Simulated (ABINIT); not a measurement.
Here is an ABINIT 10.8.3 (patched build) calculation.

run.abi

```
pp_dirpath "./"
pseudos "Nd.GGA_PBE-JTH.xml, As.GGA_PBE-JTH.xml"

acell 3*1.0 Angstrom
rprim
     3.8838100000     0.0000000000     0.0000000000
     0.0000000000     3.8838100000     0.0000000000
     0.0000000000     0.0000000000     3.2766250000
ntypat 2
znucl 60 33
natom 2
typat 1 2
xred
     0.0000000000     0.0000000000     0.0000000000
     0.5000000000     0.5000000000     0.5000000000

ecut 544.227725 eV
pawecutdg 40.0
pawxcdev 0

kptopt 1
ngkpt 7 7 8
nshiftk 1
shiftk 0.0 0.0 0.0

ixc 11

nband 23
occopt 3
tsmear 0.05 eV

nsppol 2
spinat
     0.0000000000     0.0000000000     3.0000000000
     0.0000000000     0.0000000000     0.0000000000

nstep 100
tolvrs 1.0e-9

iomode 3
prtwf 0
prteig 0
prtebands 0
enunit 1
prtden 1
prtvha 1
prtvclmb 1
prtpot 1
```

Potentials or basis: JTH PAW PBE v2.0.

Launch:

```sh
$ abinit run.abi > log 2>&1
```

Question: Predict the site moments.

Answer: Nd +3.37; As -0.08 μB.

Question: Predict the band gap on the k mesh.

Answer: None (metal or under the smearing width).

Question: Estimate the pressure.

Answer: -1.4 GPa.

Stress tensor (GPa, compression positive):
```
-2.09  0.00  0.00
 0.00 -2.09  0.00
 0.00  0.00 -0.15
```

Caveat: the magnetic or orbital state may not be the lowest; spin-orbit coupling is left out, which moves the levels of the heavy elements; without U or exact exchange the f levels are misplaced, which can close gaps and shift moments and volumes. The state reached can hang on the start; a lower one may exist.

Cost: the PBE single point behind this (2 atoms in its input) needed 2.6 min of wall time on one thread of Arm Neoverse V2. The host was shared with other jobs, which can slow a run.
